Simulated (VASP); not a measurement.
# InAs: single point with PBE

Crystal: InAs.

```
CELL_PARAMETERS angstrom
4.31140 0.00000 0.00000
-2.15570 3.73378 0.00000
0.00000 0.00000 7.08879
ATOMIC_POSITIONS crystal
In 0.66667 0.33333 0.50059
In 0.33333 0.66667 0.00059
As 0.66667 0.33333 0.87491
As 0.35342 0.70684 0.37491
```

The cell comes from a database or a generator and needn't be the stable form of this composition.

The cell isn't the ideal one: one atom moved.

```yaml
Program: VASP 6.6.1
Task: single point
Functional: PBE
Potentials_or_basis: VASP PAW PBE potentials, release 64 (In_d, As)
Cutoff: 520 eV
k_mesh: 12 × 12 × 6
Occupations: gaussian, width 0.1 eV
Spin: no spin polarisation
```

| Property | Result |
| --- | --- |
| Pressure | 2.3 GPa |
| Largest force | 1.364 eV/Å |
| Band gap on the k mesh | none (metal or under the smearing width) |

Forces in eV/Å, atoms in the order of the input:
```
In   0.000  1.283  0.136
In   0.000  0.054  0.023
As   0.000  0.018 -0.002
As   0.000 -1.355 -0.157
```

Stress tensor (GPa, compression positive):
```
0.62 0.00 0.00
0.00 4.12 1.27
0.00 1.27 2.05
```

Levels at points of the mesh, in eV from the Fermi level:
| k point | band 16 | band 17 | band 18 | band 19 | band 20 | band 21 |
| --- | --- | --- | --- | --- | --- | --- |
| (0.00, 0.00, 0.00) | -0.46 | -0.26 | -0.12 | -0.01 | 0.58 | 3.57 |
| (0.50, 0.00, 0.00) | -2.37 | -1.91 | -1.10 | 1.45 | 1.83 | 3.32 |
| (0.00, 0.50, 0.00) | -2.31 | -2.17 | -1.04 | 1.58 | 2.13 | 3.82 |
| (0.00, 0.00, 0.50) | -0.67 | -0.66 | -0.39 | 1.09 | 1.11 | 3.90 |
| (0.50, 0.00, 0.50) | -1.96 | -1.81 | -1.71 | 1.22 | 1.37 | 2.90 |
| (0.00, 0.50, 0.50) | -1.82 | -1.82 | -1.71 | 1.07 | 1.36 | 2.94 |

It took 4.6 min on 1 thread of Intel(R) Xeon(R) 6975P-C (Granite Rapids), on a shared host, peak memory 0.7 GiB.

Caveat: forces of over 1 eV/Å show positions far from the minimum, so gaps and moduli don't describe the material at rest.
